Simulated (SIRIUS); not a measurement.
# HfSeS (P3m1) in SIRIUS: equation of state, part 3 of 3

SIRIUS 7.12.0.

**5. Equation of state, PBEsol, 25.36 Å³/atom (volume scaled by 1.02)**

File sirius.json:

```json
{
  "control": {
    "processing_unit": "cpu",
    "std_evp_solver_name": "lapack",
    "gen_evp_solver_name": "lapack",
    "verbosity": 2,
    "print_forces": false,
    "ortho_rf": true,
    "use_second_variation": true,
    "rmt_max": 3.0,
    "num_bands_to_print": 24,
    "save_wf": true
  },
  "parameters": {
    "electronic_structure_method": "full_potential_lapwlo",
    "xc_functionals": ["XC_GGA_X_PBE_SOL", "XC_GGA_C_PBE_SOL"],
    "core_relativity": "dirac",
    "valence_relativity": "iora",
    "num_fv_states": 42,
    "smearing": "fermi_dirac",
    "smearing_width": 0.0018374661,
    "pw_cutoff": 20,
    "gk_cutoff": 3.75,
    "lmax_apw": 11,
    "lmax_rho": 8,
    "lmax_pot": 8,
    "num_mag_dims": 0,
    "auto_rmt": 0,
    "ngridk": [8, 8, 5],
    "shiftk": [0, 0, 0],
    "num_dft_iter": 80,
    "energy_tol": 1e-07,
    "density_tol": 1e-05,
    "use_symmetry": true
  },
  "settings": {"tol_ne": 1e-10},
  "iterative_solver": {"type": "exact"},
  "mixer": {"type": "anderson", "beta": 0.5, "max_history": 8},
  "unit_cell": {
    "lattice_vectors": [[7.0421745864, 0.0, 0.0], [-3.5210872933, 6.0987020896, 0.0], [0.0, 0.0, 11.9520884737]],
    "atom_types": ["Hf", "S", "Se"],
    "atom_files": {"Hf": "Hf.json", "S": "S.json", "Se": "Se.json"},
    "atoms": {
      "Hf": [[0.0, 0.0, 0.98812109]],
      "S": [[0.6666666667, 0.3333333333, 0.76939465]],
      "Se": [[0.3333333333, 0.6666666667, 0.24248426]]
    }
  }
}
```

File Hf.json:

```json
{
  "name": "hafnium",
  "symbol": "Hf",
  "number": 72,
  "mass": 178.49,
  "rmin": 1e-06,
  "rmt": 2.48,
[... 26 lines left out ...]
    },
    {"l": 1, "basis": [{"enu": -1.143, "dme": 1, "n": 5, "auto": 1}, {"enu": 0.06, "dme": 0, "n": 0, "auto": 0}]},
    {"l": 1, "basis": [{"enu": 0.06, "dme": 0, "n": 0, "auto": 0}, {"enu": 3.0517, "dme": 0, "n": 0, "auto": 0}]},
    {"l": 2, "basis": [{"enu": 0.06, "dme": 0, "n": 0, "auto": 0}, {"enu": 0.06, "dme": 1, "n": 0, "auto": 0}]},
    {"l": 2, "basis": [{"enu": 0.06, "dme": 1, "n": 0, "auto": 0}, {"enu": 0.06, "dme": 2, "n": 0, "auto": 0}]},
    {"l": 2, "basis": [{"enu": 0.06, "dme": 0, "n": 0, "auto": 0}, {"enu": 2.5964, "dme": 0, "n": 0, "auto": 0}]},
    {"l": 3, "basis": [{"enu": 0.06, "dme": 0, "n": 0, "auto": 0}, {"enu": 0.06, "dme": 1, "n": 0, "auto": 0}]},
    {
      "l": 3,
      "basis": [{"enu": -0.4673, "dme": 0, "n": 4, "auto": 1}, {"enu": -0.4673, "dme": 1, "n": 4, "auto": 1}]
    },
    {
      "l": 3,
      "basis": [{"enu": -0.4673, "dme": 1, "n": 4, "auto": 1}, {"enu": 0.06, "dme": 0, "n": 0, "auto": 0}]
    },
    {"l": 3, "basis": [{"enu": 0.06, "dme": 0, "n": 0, "auto": 0}, {"enu": 3.8321, "dme": 0, "n": 0, "auto": 0}]},
    {"l": 4, "basis": [{"enu": 0.06, "dme": 0, "n": 0, "auto": 0}, {"enu": 0.06, "dme": 1, "n": 0, "auto": 0}]},
    {"l": 4, "basis": [{"enu": 0.06, "dme": 0, "n": 0, "auto": 0}, {"enu": 3.1817, "dme": 0, "n": 0, "auto": 0}]}
  ],
  "free_atom": [... radial grid and density of the free atom, the start of the SCF ...]
}
```

File S.json:

```json
{
  "name": "sulphur",
  "symbol": "S",
  "number": 16,
  "mass": 32.065,
  "rmin": 1e-06,
  "rmt": 2.15,
  "nrmt": 800,
  "rinf": 13.52,
  "core": "1s",
  "valence": [
    {"basis": [{"enu": -0.04, "dme": 0, "n": 0, "auto": 0}, {"enu": -0.04, "dme": 1, "n": 0, "auto": 0}]},
    {"l": 0, "n": 1, "basis": [{"enu": -0.0766, "dme": 0, "n": 0, "auto": 0}]},
    {"l": 1, "n": 2, "basis": [{"enu": 0.06, "dme": 0, "n": 0, "auto": 0}]},
    {"l": 2, "n": 3, "basis": [{"enu": 0.06, "dme": 0, "n": 0, "auto": 0}]},
    {"l": 3, "n": 4, "basis": [{"enu": 0.06, "dme": 0, "n": 0, "auto": 0}]}
  ],
  "lo": [
    {
      "l": 0,
      "basis": [{"enu": -0.0766, "dme": 0, "n": 0, "auto": 0}, {"enu": -0.0766, "dme": 1, "n": 0, "auto": 0}]
    },
    {
      "l": 0,
      "basis": [{"enu": -0.0766, "dme": 1, "n": 0, "auto": 0}, {"enu": -0.0766, "dme": 2, "n": 0, "auto": 0}]
    },
    {
      "l": 0,
      "basis": [{"enu": -7.4163, "dme": 0, "n": 2, "auto": 1}, {"enu": -7.4163, "dme": 1, "n": 2, "auto": 1}]
    },
    {
      "l": 0,
      "basis": [{"enu": -0.0766, "dme": 0, "n": 0, "auto": 0}, {"enu": 2.5194, "dme": 0, "n": 0, "auto": 0}]
    },
    {"l": 1, "basis": [{"enu": 0.06, "dme": 0, "n": 0, "auto": 0}, {"enu": 0.06, "dme": 1, "n": 0, "auto": 0}]},
    {
      "l": 1,
      "basis": [{"enu": -5.4282, "dme": 0, "n": 2, "auto": 1}, {"enu": -5.4282, "dme": 1, "n": 2, "auto": 1}]
    },
    {
      "l": 1,
      "basis": [{"enu": -5.4282, "dme": 1, "n": 2, "auto": 1}, {"enu": 0.06, "dme": 0, "n": 0, "auto": 0}]
    },
    {"l": 1, "basis": [{"enu": 0.06, "dme": 0, "n": 0, "auto": 0}, {"enu": 4.0405, "dme": 0, "n": 0, "auto": 0}]},
    {"l": 2, "basis": [{"enu": 0.06, "dme": 0, "n": 0, "auto": 0}, {"enu": 0.06, "dme": 1, "n": 0, "auto": 0}]},
    {"l": 2, "basis": [{"enu": 0.06, "dme": 1, "n": 0, "auto": 0}, {"enu": 0.06, "dme": 2, "n": 0, "auto": 0}]},
    {"l": 2, "basis": [{"enu": 0.06, "dme": 0, "n": 0, "auto": 0}, {"enu": 3.4348, "dme": 0, "n": 0, "auto": 0}]},
    {"l": 3, "basis": [{"enu": 0.06, "dme": 0, "n": 0, "auto": 0}, {"enu": 0.06, "dme": 1, "n": 0, "auto": 0}]}
  ],
  "free_atom": [... radial grid and density of the free atom, the start of the SCF ...]
}
```

File Se.json:

```json
{
  "name": "selenium",
  "symbol": "Se",
  "number": 34,
  "mass": 78.96,
  "rmin": 1e-06,
[... 19 lines left out ...]
    },
    {
      "l": 0,
      "basis": [{"enu": -7.4918, "dme": 0, "n": 3, "auto": 1}, {"enu": -7.4918, "dme": 1, "n": 3, "auto": 1}]
    },
    {
      "l": 0,
      "basis": [{"enu": -0.0883, "dme": 0, "n": 0, "auto": 0}, {"enu": 2.3032, "dme": 0, "n": 0, "auto": 0}]
    },
    {"l": 1, "basis": [{"enu": 0.06, "dme": 0, "n": 0, "auto": 0}, {"enu": 0.06, "dme": 1, "n": 0, "auto": 0}]},
[... 5 lines left out ...]
      "l": 1,
      "basis": [{"enu": -5.3006, "dme": 1, "n": 3, "auto": 1}, {"enu": 0.06, "dme": 0, "n": 0, "auto": 0}]
    },
    {"l": 1, "basis": [{"enu": 0.06, "dme": 0, "n": 0, "auto": 0}, {"enu": 3.7271, "dme": 0, "n": 0, "auto": 0}]},
    {"l": 2, "basis": [{"enu": 0.06, "dme": 0, "n": 0, "auto": 0}, {"enu": 0.06, "dme": 1, "n": 0, "auto": 0}]},
    {
      "l": 2,
      "basis": [{"enu": -1.6595, "dme": 0, "n": 3, "auto": 1}, {"enu": -1.6595, "dme": 1, "n": 3, "auto": 1}]
    },
    {
      "l": 2,
      "basis": [{"enu": -1.6595, "dme": 1, "n": 3, "auto": 1}, {"enu": 0.06, "dme": 0, "n": 0, "auto": 0}]
    },
    {"l": 2, "basis": [{"enu": 0.06, "dme": 0, "n": 0, "auto": 0}, {"enu": 4.2054, "dme": 0, "n": 0, "auto": 0}]},
    {"l": 3, "basis": [{"enu": 0.06, "dme": 0, "n": 0, "auto": 0}, {"enu": 0.06, "dme": 1, "n": 0, "auto": 0}]},
    {"l": 3, "basis": [{"enu": 0.06, "dme": 0, "n": 0, "auto": 0}, {"enu": 3.5278, "dme": 0, "n": 0, "auto": 0}]}
  ],
  "free_atom": [... radial grid and density of the free atom, the start of the SCF ...]
}
```

File sirius_start.json:

```json
{
  "control": {
    "processing_unit": "cpu",
    "std_evp_solver_name": "lapack",
    "gen_evp_solver_name": "lapack",
    "verbosity": 1,
    "print_forces": false,
    "ortho_rf": true,
    "use_second_variation": true,
    "rmt_max": 3.0,
    "num_bands_to_print": 24,
    "save_wf": false
  },
  "parameters": {
    "electronic_structure_method": "full_potential_lapwlo",
    "xc_functionals": ["XC_LDA_X", "XC_LDA_C_PW"],
    "core_relativity": "dirac",
    "valence_relativity": "iora",
    "num_fv_states": 42,
    "smearing": "fermi_dirac",
    "smearing_width": 0.0055123983,
    "pw_cutoff": 20,
    "gk_cutoff": 3.0,
    "lmax_apw": 11,
    "lmax_rho": 8,
    "lmax_pot": 8,
    "num_mag_dims": 0,
    "auto_rmt": 0,
    "ngridk": [3, 3, 2],
    "shiftk": [0, 0, 0],
    "num_dft_iter": 30,
    "energy_tol": 0.01,
    "density_tol": 0.05,
    "use_symmetry": true
  },
  "settings": {"tol_ne": 1e-10},
  "iterative_solver": {"type": "exact"},
  "mixer": {"type": "anderson", "beta": 0.5, "max_history": 8},
  "unit_cell": {
    "lattice_vectors": [[7.0421745864, 0.0, 0.0], [-3.5210872933, 6.0987020896, 0.0], [0.0, 0.0, 11.9520884737]],
    "atom_types": ["Hf", "S", "Se"],
    "atom_files": {"Hf": "Hf.json", "S": "S.json", "Se": "Se.json"},
    "atoms": {
      "Hf": [[0.0, 0.0, 0.98812109]],
      "S": [[0.6666666667, 0.3333333333, 0.76939465]],
      "Se": [[0.3333333333, 0.6666666667, 0.24248426]]
    }
  }
}
```

On the command line:

```sh
OMP_NUM_THREADS=1 sirius.scf --input=sirius_start.json --output=start.json
OMP_NUM_THREADS=1 sirius.scf --input=sirius.json --output=output.json --task=1
```

Run time: 5.6 min. Hardware: 1 thread of Arm Neoverse V1, shared host; peak memory 0.84 GiB.

It converged, with:

* Free energy: -487643.8213 eV
* Band gap on the k mesh: 0.75 eV, indirect (least direct gap 1.56 eV)
* All electrons inside the program's atomic spheres: Hf 69.50; Se 32.08; S 14.42 (radii Hf 2.48, S 2.15, Se 2.24 bohr)

Caveat: spin-orbit coupling is left out, which moves the levels of the heavy elements; an odd mesh through Γ misses points on the zone boundary, where band edges often lie; this functional lacks dispersion, which binds the layers, so the pressure and a relaxed spacing across them are unreliable.

**6. Equation of state, PBEsol, 25.85 Å³/atom (volume scaled by 1.04)**

sirius.json: that of step 5 with these lines changed.

```diff
@@ -39,3 +39,3 @@
   "unit_cell": {
-    "lattice_vectors": [[7.0421745864, 0.0, 0.0], [-3.5210872933, 6.0987020896, 0.0], [0.0, 0.0, 11.9520884737]],
+    "lattice_vectors": [[7.0879042741, 0.0, 0.0], [-3.5439521371, 6.1383051611, 0.0], [0.0, 0.0, 12.0297016127]],
     "atom_types": ["Hf", "S", "Se"],
```

Hf.json is that of step 5.

S.json is that of step 5.

Se.json is that of step 5.

sirius_start.json: that of step 5 with these lines changed.

```diff
@@ -39,3 +39,3 @@
   "unit_cell": {
-    "lattice_vectors": [[7.0421745864, 0.0, 0.0], [-3.5210872933, 6.0987020896, 0.0], [0.0, 0.0, 11.9520884737]],
+    "lattice_vectors": [[7.0879042741, 0.0, 0.0], [-3.5439521371, 6.1383051611, 0.0], [0.0, 0.0, 12.0297016127]],
     "atom_types": ["Hf", "S", "Se"],
```

Potentials or basis: all-electron FP-LAPW, apw+lo standard.

On the command line:

```sh
OMP_NUM_THREADS=1 sirius.scf --input=sirius_start.json --output=start.json
OMP_NUM_THREADS=1 sirius.scf --input=sirius.json --output=output.json --task=1
```

Run time: 5.6 min. Hardware: 1 thread of Arm Neoverse V1, shared host; peak memory 0.85 GiB.

Results (log left out):

```yaml
Free_energy: -487643.7871 eV
Band_gap_on_the_k_mesh: 0.78 eV, indirect (least direct gap 1.58 eV)
All_electrons_inside_the_program's_atomic_spheres: Hf 69.47; Se 32.06; S 14.40 (radii Hf 2.48, S 2.15, Se 2.24 bohr)
```

Caveat: spin-orbit coupling is left out, which moves the levels of the heavy elements; an odd mesh through Γ misses points on the zone boundary, where band edges often lie; this functional lacks dispersion, which binds the layers, so the pressure and a relaxed spacing across them are unreliable.

**7. Equation of state, PBEsol, 26.35 Å³/atom (volume scaled by 1.06)**

sirius.json: that of step 6 with these lines changed.

```diff
@@ -39,3 +39,3 @@
   "unit_cell": {
-    "lattice_vectors": [[7.0879042741, 0.0, 0.0], [-3.5439521371, 6.1383051611, 0.0], [0.0, 0.0, 12.0297016127]],
+    "lattice_vectors": [[7.1330513783, 0.0, 0.0], [-3.5665256893, 6.1774037002, 0.0], [0.0, 0.0, 12.1063259817]],
     "atom_types": ["Hf", "S", "Se"],
```

File Hf.json:

```json
{
  "name": "hafnium",
  "symbol": "Hf",
  "number": 72,
  "mass": 178.49,
  "rmin": 1e-06,
  "rmt": 2.48,
[... 26 lines left out ...]
    },
    {"l": 1, "basis": [{"enu": -1.153, "dme": 1, "n": 5, "auto": 1}, {"enu": 0.05, "dme": 0, "n": 0, "auto": 0}]},
    {"l": 1, "basis": [{"enu": 0.05, "dme": 0, "n": 0, "auto": 0}, {"enu": 3.0417, "dme": 0, "n": 0, "auto": 0}]},
    {"l": 2, "basis": [{"enu": 0.05, "dme": 0, "n": 0, "auto": 0}, {"enu": 0.05, "dme": 1, "n": 0, "auto": 0}]},
    {"l": 2, "basis": [{"enu": 0.05, "dme": 1, "n": 0, "auto": 0}, {"enu": 0.05, "dme": 2, "n": 0, "auto": 0}]},
    {"l": 2, "basis": [{"enu": 0.05, "dme": 0, "n": 0, "auto": 0}, {"enu": 2.5864, "dme": 0, "n": 0, "auto": 0}]},
    {"l": 3, "basis": [{"enu": 0.05, "dme": 0, "n": 0, "auto": 0}, {"enu": 0.05, "dme": 1, "n": 0, "auto": 0}]},
    {
      "l": 3,
      "basis": [{"enu": -0.4773, "dme": 0, "n": 4, "auto": 1}, {"enu": -0.4773, "dme": 1, "n": 4, "auto": 1}]
    },
    {
      "l": 3,
      "basis": [{"enu": -0.4773, "dme": 1, "n": 4, "auto": 1}, {"enu": 0.05, "dme": 0, "n": 0, "auto": 0}]
    },
    {"l": 3, "basis": [{"enu": 0.05, "dme": 0, "n": 0, "auto": 0}, {"enu": 3.8221, "dme": 0, "n": 0, "auto": 0}]},
    {"l": 4, "basis": [{"enu": 0.05, "dme": 0, "n": 0, "auto": 0}, {"enu": 0.05, "dme": 1, "n": 0, "auto": 0}]},
    {"l": 4, "basis": [{"enu": 0.05, "dme": 0, "n": 0, "auto": 0}, {"enu": 3.1717, "dme": 0, "n": 0, "auto": 0}]}
  ],
  "free_atom": [... radial grid and density of the free atom, the start of the SCF ...]
}
```

File S.json:

```json
{
  "name": "sulphur",
  "symbol": "S",
  "number": 16,
  "mass": 32.065,
  "rmin": 1e-06,
  "rmt": 2.15,
  "nrmt": 800,
  "rinf": 13.52,
  "core": "1s",
  "valence": [
    {"basis": [{"enu": -0.05, "dme": 0, "n": 0, "auto": 0}, {"enu": -0.05, "dme": 1, "n": 0, "auto": 0}]},
    {"l": 0, "n": 1, "basis": [{"enu": -0.0866, "dme": 0, "n": 0, "auto": 0}]},
    {"l": 1, "n": 2, "basis": [{"enu": 0.05, "dme": 0, "n": 0, "auto": 0}]},
    {"l": 2, "n": 3, "basis": [{"enu": 0.05, "dme": 0, "n": 0, "auto": 0}]},
    {"l": 3, "n": 4, "basis": [{"enu": 0.05, "dme": 0, "n": 0, "auto": 0}]}
  ],
  "lo": [
    {
      "l": 0,
      "basis": [{"enu": -0.0866, "dme": 0, "n": 0, "auto": 0}, {"enu": -0.0866, "dme": 1, "n": 0, "auto": 0}]
    },
    {
      "l": 0,
      "basis": [{"enu": -0.0866, "dme": 1, "n": 0, "auto": 0}, {"enu": -0.0866, "dme": 2, "n": 0, "auto": 0}]
    },
    {
      "l": 0,
      "basis": [{"enu": -7.4263, "dme": 0, "n": 2, "auto": 1}, {"enu": -7.4263, "dme": 1, "n": 2, "auto": 1}]
    },
    {
      "l": 0,
      "basis": [{"enu": -0.0866, "dme": 0, "n": 0, "auto": 0}, {"enu": 2.5094, "dme": 0, "n": 0, "auto": 0}]
    },
    {"l": 1, "basis": [{"enu": 0.05, "dme": 0, "n": 0, "auto": 0}, {"enu": 0.05, "dme": 1, "n": 0, "auto": 0}]},
    {
      "l": 1,
      "basis": [{"enu": -5.4382, "dme": 0, "n": 2, "auto": 1}, {"enu": -5.4382, "dme": 1, "n": 2, "auto": 1}]
    },
    {
      "l": 1,
      "basis": [{"enu": -5.4382, "dme": 1, "n": 2, "auto": 1}, {"enu": 0.05, "dme": 0, "n": 0, "auto": 0}]
    },
    {"l": 1, "basis": [{"enu": 0.05, "dme": 0, "n": 0, "auto": 0}, {"enu": 4.0305, "dme": 0, "n": 0, "auto": 0}]},
    {"l": 2, "basis": [{"enu": 0.05, "dme": 0, "n": 0, "auto": 0}, {"enu": 0.05, "dme": 1, "n": 0, "auto": 0}]},
    {"l": 2, "basis": [{"enu": 0.05, "dme": 1, "n": 0, "auto": 0}, {"enu": 0.05, "dme": 2, "n": 0, "auto": 0}]},
    {"l": 2, "basis": [{"enu": 0.05, "dme": 0, "n": 0, "auto": 0}, {"enu": 3.4248, "dme": 0, "n": 0, "auto": 0}]},
    {"l": 3, "basis": [{"enu": 0.05, "dme": 0, "n": 0, "auto": 0}, {"enu": 0.05, "dme": 1, "n": 0, "auto": 0}]}
  ],
  "free_atom": [... radial grid and density of the free atom, the start of the SCF ...]
}
```

File Se.json:

```json
{
  "name": "selenium",
  "symbol": "Se",
  "number": 34,
  "mass": 78.96,
  "rmin": 1e-06,
[... 19 lines left out ...]
    },
    {
      "l": 0,
      "basis": [{"enu": -7.5018, "dme": 0, "n": 3, "auto": 1}, {"enu": -7.5018, "dme": 1, "n": 3, "auto": 1}]
    },
    {
      "l": 0,
      "basis": [{"enu": -0.0983, "dme": 0, "n": 0, "auto": 0}, {"enu": 2.2932, "dme": 0, "n": 0, "auto": 0}]
    },
    {"l": 1, "basis": [{"enu": 0.05, "dme": 0, "n": 0, "auto": 0}, {"enu": 0.05, "dme": 1, "n": 0, "auto": 0}]},
[... 5 lines left out ...]
      "l": 1,
      "basis": [{"enu": -5.3106, "dme": 1, "n": 3, "auto": 1}, {"enu": 0.05, "dme": 0, "n": 0, "auto": 0}]
    },
    {"l": 1, "basis": [{"enu": 0.05, "dme": 0, "n": 0, "auto": 0}, {"enu": 3.7171, "dme": 0, "n": 0, "auto": 0}]},
    {"l": 2, "basis": [{"enu": 0.05, "dme": 0, "n": 0, "auto": 0}, {"enu": 0.05, "dme": 1, "n": 0, "auto": 0}]},
    {
      "l": 2,
      "basis": [{"enu": -1.6695, "dme": 0, "n": 3, "auto": 1}, {"enu": -1.6695, "dme": 1, "n": 3, "auto": 1}]
    },
    {
      "l": 2,
      "basis": [{"enu": -1.6695, "dme": 1, "n": 3, "auto": 1}, {"enu": 0.05, "dme": 0, "n": 0, "auto": 0}]
    },
    {"l": 2, "basis": [{"enu": 0.05, "dme": 0, "n": 0, "auto": 0}, {"enu": 4.1954, "dme": 0, "n": 0, "auto": 0}]},
    {"l": 3, "basis": [{"enu": 0.05, "dme": 0, "n": 0, "auto": 0}, {"enu": 0.05, "dme": 1, "n": 0, "auto": 0}]},
    {"l": 3, "basis": [{"enu": 0.05, "dme": 0, "n": 0, "auto": 0}, {"enu": 3.5178, "dme": 0, "n": 0, "auto": 0}]}
  ],
  "free_atom": [... radial grid and density of the free atom, the start of the SCF ...]
}
```

sirius_start.json: that of step 6 with these lines changed.

```diff
@@ -39,3 +39,3 @@
   "unit_cell": {
-    "lattice_vectors": [[7.0879042741, 0.0, 0.0], [-3.5439521371, 6.1383051611, 0.0], [0.0, 0.0, 12.0297016127]],
+    "lattice_vectors": [[7.1330513783, 0.0, 0.0], [-3.5665256893, 6.1774037002, 0.0], [0.0, 0.0, 12.1063259817]],
     "atom_types": ["Hf", "S", "Se"],
```

On the command line:

```sh
OMP_NUM_THREADS=1 sirius.scf --input=sirius_start.json --output=start.json
OMP_NUM_THREADS=1 sirius.scf --input=sirius.json --output=output.json --task=1
```

Wall time 4.9 min (1 thread of Arm Neoverse V1, shared host); peak memory 0.87 GiB.

The run converged. Its results:

- Free energy: -487643.7401 eV
- Band gap on the k mesh: 0.81 eV, indirect (least direct gap 1.59 eV)
- All electrons inside the program's atomic spheres: Hf 69.44; Se 32.05; S 14.39 (radii Hf 2.48, S 2.15, Se 2.24 bohr)

Caveat: spin-orbit coupling is left out, which moves the levels of the heavy elements; an odd mesh through Γ misses points on the zone boundary, where band edges often lie; this functional lacks dispersion, which binds the layers, so the pressure and a relaxed spacing across them are unreliable.

**8. Equation of state, PBEsol**

This step only gathers the single runs of the series.

What came out:

```
Equilibrium volume                        : 24.46 Å³/atom
Bulk modulus at fixed shape and positions : 88 GPa
Pressure derivative of the bulk modulus   : 3.7
```

Energy against volume, from the lowest point:
| volume (Å³/atom) | energy (meV/atom) |
| --- | --- |
| 23.367 | 14.24 |
| 23.864 | 4.09 |
| 24.361 | 0.00 |
| 24.858 | 1.68 |
| 25.355 | 8.47 |
| 25.853 | 19.87 |
| 26.350 | 35.53 |

Caveat: the cell was scaled at fixed shape and fractional positions, which overstates the stiffness of a crystal with free parameters, most of all of layers and chains; this functional lacks dispersion, which binds the layers, so the pressure and a relaxed spacing across them are unreliable. Spin-orbit coupling is left out, which matters for the levels of Hf.
